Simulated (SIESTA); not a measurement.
CuO (Tenorite):

```xyz
4
Lattice="2.3418 -1.7113 0.0000 2.3418 1.7113 0.0000 -0.8500 0.0000 5.0579" Properties=species:S:1:pos:R:3 pbc="T T T"
Cu    0.7459   -0.8557    2.5289
Cu    1.1709    0.8557    0.0000
O     1.7043    0.2793    3.7934
O     2.1293   -0.2793    1.2645
```

Base run:

| Item | Value |
| --- | --- |
| Program | SIESTA 5.4.2 |
| Functional | PBE |
| Potentials or basis | PseudoDojo 0.4 standard (PBE files) |
| Basis | DZ (energy shift 0.002 Ry) |
| Grid cutoff | 800 Ry |
| Energy shift | 0.002 Ry |
| k mesh | 10 × 10 × 5 |
| Occupations | fermi-dirac, width 0.05 eV |
| Spin | no spin polarisation |

Its results: band gap on the k mesh none (metal or under the smearing width); pressure 6.9 GPa; largest force 0.076 eV/Å.

Q: After a change of settings the same cell gave: band gap on the k mesh none (metal or under the smearing width); pressure 13.7 GPa; largest force 0.041 eV/Å. Which change was it?
A. functional from PBE to BLYP; basis from DZ (energy shift 0.002 Ry) to DZP (energy shift 0.002 Ry)
B. basis from DZ (energy shift 0.002 Ry) to SZ (energy shift 0.01 Ry); energy shift from 0.002 Ry to 0.01 Ry
C. basis from DZ (energy shift 0.002 Ry) to DZ (energy shift 0.01 Ry); energy shift from 0.002 Ry to 0.01 Ry

A: A.

Caveats: semicore shells carry a single zeta, which can move pressures by several GPa and volumes by a few percent; the basis of atomic orbitals isn't converged, which shifts pressures, moduli and gaps; the run has no spin polarisation; semilocal functionals often make such compounds metallic where correlation or magnetic order opens a gap, which also shifts bond lengths; the basis has no polarisation orbitals (some runs); the potentials were made for another functional, which shifts forces and pressure (some runs).

Wall time of the runs with 4 atoms in the input: PBE band structure (3 runs), 7.2 to 23 s each; BLYP band structure, 65 s. They ran on one thread of Arm Neoverse V1 or Arm Neoverse V2. The times give a sense of scale, and aren't a controlled comparison. The hosts were shared with other jobs, which can slow a run.
